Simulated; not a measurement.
The system is RbAu.

```
Au Rb
1.0
     4.09800    0.00000    0.00000
     0.00000    4.09800    0.00000
     0.00000    0.00000    4.09800
Au Rb
1 1
Direct
  0.00000 0.00000 0.00000
  0.50000 0.50000 0.50000
```

Base run:

| Quantity | Value |
| --- | --- |
| Program | unnamed code |
| Functional | PBEsol |
| Potentials or basis | all-electron LAPW, scalar-relativistic |
| Cutoff | 131 eV (chosen from the basis error) |
| Basis error allowed | 0.001 eV/atom |
| k mesh | 7 × 7 × 7 |
| Occupations | fermi-dirac, width 0.05 eV |
| Spin | no spin polarisation |

Its results: pressure -0.8 GPa.

Problem. After a change of settings the same cell gave: pressure 1.0 GPa. Which change was it?
A. functional from PBEsol to LDA
B. functional from PBEsol to r2SCAN
C. functional from PBEsol to PBE

Solution. C.

PBE binds less tightly than PBEsol, so the same cell stands under more pressure.

Run times: 4 timed runs behind this (inputs of 2 atoms) took 14 to 20 s of wall time each, on one thread of Intel Xeon at 2.7 GHz. The hosts were shared with other jobs. The program was a development build.
